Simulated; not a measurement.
# AgBr: strain and displacement

```xyz
2
Lattice="0.0000 2.8861 2.8861 2.8861 0.0000 2.8861 2.8861 2.8861 0.0000" Properties=species:S:1:pos:R:3 pbc="T T T"
Ag    2.8861    2.8861    2.8861
Br    0.0000    0.0000    0.0000
```

Atom numbers follow the list: Ag1, Br2.

The cell is COD entry 9011682, as deposited and not checked against the literature; nothing was relaxed.

All numbers below come from DFT, PBEsol, all-electron PAW with datasets made for the crystal, scalar-relativistic.

Numerical set-up: a Γ-centred 7×7×7 k mesh, Fermi–Dirac smearing of 0.02 eV, cutoff 260 eV (chosen by the program for this cell), no spin polarisation.

The unchanged cell is at -2.33 GPa.

Semilocal functionals give too small gaps.

x, y and z are the Cartesian axes of the cell as listed; fractional coordinates follow a strain, and an engineering shear is twice the off-diagonal strain component.

Vzz stands for the principal value of largest size of the field-gradient tensor, whatever its axis.

Spin–orbit coupling is left out, which moves gradients at and beside heavy atoms by some per cent and at worst by a factor of two.

One change gave: energy change under 1 meV/atom; stress change (xx, yy, zz, yz, xz, xy) 0.00, 0.00, 0.00, -0.08, -0.08, -0.08 GPa, compression positive; Vzz in 10²¹ V/m²: Ag1 0 → -0.20 (η = 0.00), Br2 0 → 1.01 (η = 0.00); gap on the k mesh 0.58 → 0.57 eV. Which change was it?
A. equal xy, yz and zx engineering shear strains of -2 %
B. equal xy, yz and zx engineering shear strains of +2 %
C. equal xy, yz and zx engineering shear strains of -1 %
D. equal xy, yz and zx engineering shear strains of +1 %

D. For equal xy, yz and zx engineering shear strains of -2 %: energy change under 1 meV/atom; stress change (xx, yy, zz, yz, xz, xy) 0.00, 0.00, 0.00, 0.16, 0.16, 0.16 GPa, compression positive; Vzz in 10²¹ V/m²: Ag1 0 → 0.40 (η = 0.00), Br2 0 → -1.98 (η = 0.00); gap on the k mesh 0.58 → 0.57 eV. For equal xy, yz and zx engineering shear strains of -1 %: energy change under 1 meV/atom; stress change (xx, yy, zz, yz, xz, xy) 0.00, 0.00, 0.00, 0.08, 0.08, 0.08 GPa, compression positive; Vzz in 10²¹ V/m²: Ag1 0 → 0.20 (η = 0.00), Br2 0 → -1.00 (η = 0.00); gap on the k mesh 0.58 → 0.57 eV. For equal xy, yz and zx engineering shear strains of +2 %: energy change under 1 meV/atom; stress change (xx, yy, zz, yz, xz, xy) 0.00, 0.00, 0.00, -0.16, -0.16, -0.16 GPa, compression positive; Vzz in 10²¹ V/m²: Ag1 0 → -0.40 (η = 0.00), Br2 0 → 2.04 (η = 0.00); gap on the k mesh 0.58 → 0.56 eV.

Run times: 5 timed runs behind this (inputs of 2 atoms) took 4.4 to 7.2 s of wall time each (median 4.5 s), on one thread of Arm Neoverse V2. Launch command: `dft run input.yaml --threads 1 --pin off --max-ram 3072MiB --backend cpu --events-out ev --progress --plain --runs-dir out`. The hosts were shared, and the program was a development build.
